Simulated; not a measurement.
Runs of the program on SrCd. Symmetry: Pm-3m, No. 221, cubic system. Conventional cell: a = 4.003 Å, b = 4.003 Å, c = 4.003 Å, α = 90.00°, β = 90.00°, γ = 90.00°. Cd (site symmetry m-3m) is surrounded by 8 Sr at 3.47 Å. Sr (site symmetry m-3m) is surrounded by 8 Cd at 3.47 Å.

| level | cutoff (eV) | gap on the mesh (eV) | pressure (GPa) | relaxed volume (Å³/atom) |
| --- | --- | --- | --- | --- |
| LDA | 420 | none | 0.0 | 30.00 |
| PBEsol | 420 | none | 0.0 | (a) |
| RPBE | 420 | none | 0.0 | 36.02 |
| BLYP | 420 | none | 0.0 | 35.74 |
| r2SCAN | 500 | none | 0.0 | 33.24 |
| revPBE | 420 | none | 0.0 | (b) |

Alike in all rows: task relaxation of cell and atoms; potentials or basis built-in PAW; no spin polarisation; cell relaxed; k mesh 7 × 7 × 7; smearing fermi-dirac 0.05 eV.

Problem. Fill in the values left out.

Solution. (a) 31.75; (b) 35.47.

Caveats: the plane-wave basis is chosen anew once the cell has moved, so the energies of steps on either side of that aren't comparable; the PAW data sets come from PBE, with cores solved anew for the run's functional, which leaves a small shift of forces and pressure.

A k mesh can miss the band edges, and the runs leave out spin-orbit coupling on Cd, Sr.

A gap of «none» marks a metal or a gap under the smearing width.

Runs at the PBE level aren't shown here.

Wall-clock times with 2 atoms in the input: PBEsol cell relaxation, 3.2 s; LDA cell relaxation, 3.8 s; revPBE cell relaxation, 4.2 s; RPBE cell relaxation, 4.2 s; BLYP cell relaxation, 4.7 s; r2SCAN cell relaxation, 8 s. They ran on 2 threads of Arm Neoverse V2. The times give a sense of scale, and aren't a controlled comparison. The hosts were shared, so the times are rough. The program was a development build.
